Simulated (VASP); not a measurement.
**Mn3AlN under changes of volume**

One of the cells (10.928 Å³/atom); the others are scaled copies at fixed shape and fractional positions:

```xyz
5
Lattice="3.7946 0.0000 0.0000 0.0000 3.7946 0.0000 0.0000 0.0000 3.7946" Properties=species:S:1:pos:R:3 pbc="T T T"
Mn    0.0000    0.0000    1.8973
Mn    0.0000    1.8973    0.0000
Mn    1.8973    0.0000    0.0000
Al    1.8973    1.8973    1.8973
N     0.0000    0.0000    0.0000
```

The cell comes from a database or a generator and needn't be the stable form of this composition.

| Quantity | Value |
| --- | --- |
| Program | VASP 6.6.1 |
| Functional | PBE |
| Potentials or basis | VASP PAW PBE potentials, release 64 (Mn_pv, Al, N) |
| Cutoff | 520 eV |
| k mesh | 7 × 7 × 7 |
| Occupations | fermi-dirac, width 0.05 eV |
| Spin | collinear spin, ferromagnetic start |
| Starting moments | [4.0, 4.0, 4.0, 0.0, 0.0] μB |

| volume (Å³/atom) | energy over the lowest point (meV/atom) | pressure (GPa) | moment (μB per cell) |
| --- | --- | --- | --- |
| 10.071 | 26.20 | 15.7 | 2.66 |
| 10.285 | 9.27 | 9.6 | 2.76 |
| 10.499 | 0.00 | 4.2 | 2.85 |
| 10.928 | ? | ? | ? |
| 11.142 | 11.07 | -9.0 | 3.07 |
| 11.356 | 25.58 | -12.4 | 3.18 |

Task: What does the run at 10.928 Å³/atom give?

Result: Energy over the lowest point 1.54 meV/atom; pressure -5.1 GPa; moment 3.00 μB per cell.

Worked out: A Birch-Murnaghan fit of order 3 (a polynomial in V^(-2/3)) to the other rows has its minimum at 10.68 Å³/atom with B0 = V·E''(V) = 236 GPa and B' = 4.3. It gives 1.58 meV/atom at 10.928 Å³/atom, against the run's 1.54, and -dE/dV = -5.1 GPa, against -5.1. A parabola through the other rows of the moment, of slope 0.381 μB per Å³/atom there, gives 3.01 μB, against the run's 3.00.

Energies are extrapolated to zero smearing.

Caveats: the moment fell far below its start of 4 μB, so a state of higher moment may lie lower in energy; only a ferromagnetic start was run, and an antiferromagnetic order may lie lower in energy.

Cost: 6 timed runs behind this (PBE equation of state; inputs of 5 atoms) needed 39 to 45 s of wall time each (median 43 s), on one MPI rank of AMD EPYC 9R45 (Zen 5). Launch command: `mpirun -np 1 vasp_std > vasp.out`. The hosts were shared with other jobs.
